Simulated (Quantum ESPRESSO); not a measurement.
NiPt:

```xyz
2
Lattice="2.7099 0.0000 0.0000 0.0000 2.7099 0.0000 0.0000 0.0000 3.5783" Properties=species:S:1:pos:R:3 pbc="T T T"
Pt    0.0000    0.0000    0.0000
Ni    1.3550    1.3550    1.7892
```

The cell comes from a database or a generator and needn't be the stable form of this composition.

Base run:

* Program: Quantum ESPRESSO 7.5
* Functional: PBEsol
* Potentials or basis: GBRV 1.5 PBEsol
* Cutoff: 612 eV
* Density cutoff: 4898 eV
* k mesh: 8 × 8 × 7
* Occupations: fermi-dirac, width 0.05 eV
* Spin: collinear spin, ferromagnetic start
* Starting moments: [0.0, 1.0] μB
* Hubbard terms: Ni d U = 4 eV, Pt d U = 4 eV

Its results: band gap on the k mesh none (metal or under the smearing width); pressure 5.1 GPa; net moment 1.43 μB per cell; site moments Pt +0.31; Ni +1.19 μB.

The run is repeated on the same cell with these changes: hubbard terms from Ni d U = 4 eV, Pt d U = 4 eV to Ni d U = 3 eV, Pt d U = 3 eV. What comes out?

Band gap on the k mesh none (metal or under the smearing width); pressure 0.5 GPa; net moment 1.29 μB per cell; site moments Pt +0.34; Ni +1.03 μB.

Caveats: the U is typed as a test and isn't derived for this compound.

Not every run made on this cell is shown here.

Run times: of two timed runs behind this (PBEsol+U single point; inputs of 2 atoms), the shorter took 37 s of wall time and the longer 38 s, on 2 MPI ranks of AMD EPYC 7R43 (Zen 3). Launch command: `OMP_NUM_THREADS=1 mpirun -n 2 pw.x -nk 2 -in pw.in > pw.out`. The hosts were shared with other jobs, which can slow a run.
